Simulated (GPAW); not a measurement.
Runs of GPAW 26.7.0 on GaP. The structure is hexagonal, space group P6_3mc (No. 186). The conventional cell has a = 3.842 Å, b = 3.842 Å, c = 6.333 Å, α = 90.00°, β = 90.00°, γ = 120.00°. Ga (site symmetry 3m) has 4 P at 2.36 to 2.37 Å as nearest neighbours. P (site symmetry 3m) is surrounded by 4 Ga at 2.36 to 2.37 Å. Measurements of this composition are mostly on another form, of space group No. 216.

| task | level | potentials or basis | spin | cell | k mesh | cutoff (eV) | smearing | maxiter | band path | band points | eps inf used | response ecut | grid spacing | mesh quality | gap on the mesh (eV) | pressure (GPa) | largest force (eV/Å) |
| --- | --- | --- | --- | --- | --- | --- | --- | --- | --- | --- | --- | --- | --- | --- | --- | --- | --- |
| band structure | PBE | GPAW PAW data sets (gpaw-data 1.2.1), fd | off | as given | 6 × 6 × 3 | - | fermi-dirac 0.05 eV | 150 | GMKGALHA,LM,KH | 60 | - | - | 0.2 Å | not flagged | 1.41 | - | 0.04 |
| one-shot levels on a semilocal density | r2SCAN | GPAW PAW data sets (gpaw-data 1.2.1), pw | off | volume scaled by 1.04 | 5 × 5 × 3 | 500 | fermi-dirac 0.001 eV | 150 | - | - | 9.372 | - | - | coarse | 1.66 | - | - |
| single point | PBE | GPAW PAW data sets (gpaw-data 1.2.1), pw | off | as given | 7 × 7 × 4 | 500 | fermi-dirac 0.05 eV | 80 | - | - | - | - | - | not flagged | 1.41 | 4.6 | 0.01 |
| dielectric tensor | PBE | GPAW PAW data sets (gpaw-data 1.2.1), pw | off | volume scaled by 1.04 | 6 × 6 × 4 | 500 | fermi-dirac 0.001 eV | 150 | - | - | - | 80 eV | - | not flagged | 1.31 | - | - |
| hybrid scf | r2SCAN-EpsX | GPAW PAW data sets (gpaw-data 1.2.1), pw | off | volume scaled by 1.04 | 4 × 4 × 2 | 500 | fermi-dirac 0.001 eV | 40 | - | - | 9.372 | - | - | coarse | 2.21 | - | - |
| band structure | PBE | GPAW PAW data sets (gpaw-data 1.2.1), lcao:dzp | off | as given | 6 × 6 × 3 | - | fermi-dirac 0.05 eV | 150 | GMKGALHA,LM,KH | 60 | - | - | 0.2 Å | not flagged | 1.44 | - | (a) |
| relaxation of cell and atoms | RPBE+D3(BJ) | the program's PAW data sets (release 1.2.1) made for this functional, pw | off | relaxed | 6 × 6 × 3 | 600 | fermi-dirac 0.05 eV | 150 | - | - | - | - | - | not flagged | 1.55 | 0.3 | 0.01 |
| band structure | WC | PAW data sets generated in the run's folder for this functional, pw | SOC, no magnetisation | as given | 6 × 6 × 3 | 600 | fermi-dirac 0.05 eV | 150 | GMKGALHA,LM,KH | 100 | - | - | - | not flagged | 1.27 | (b) | 0.01 |

Problem. Estimate the missing entries.

Solution. (a) 0.03; (b) 1.5.

Caveats: some runs use coarse meshes; an odd mesh through Γ misses points on the zone boundary, where band edges often lie (some runs); the real-space grid adds noise to forces (some runs); the PAW data sets were made with another functional, which shifts forces and pressure a little (some runs); energy and the plain gap are those of the semilocal run (some runs); the hybrids' values are one shot on its orbitals and mesh (some runs); the cutoff is short for stress and forces, so pressures can be off by a GPa or more (some runs).

A k mesh can miss the band edges, and rows without SOC leave out spin-orbit coupling on Ga.

Timing: 8 timed runs behind this (inputs of 4 atoms) took 14 s to 32 min of wall time each (median 2.2 min), on one thread of Arm Neoverse V1 or Arm Neoverse V2. For example: PBE single point, 14 s; RPBE+D3(BJ) cell relaxation, 39 s; WC band structure, 86 s; PBE band structure (2 runs), 64 s to 3 min each. This isn't a like-for-like benchmark. The hosts were shared with other jobs.
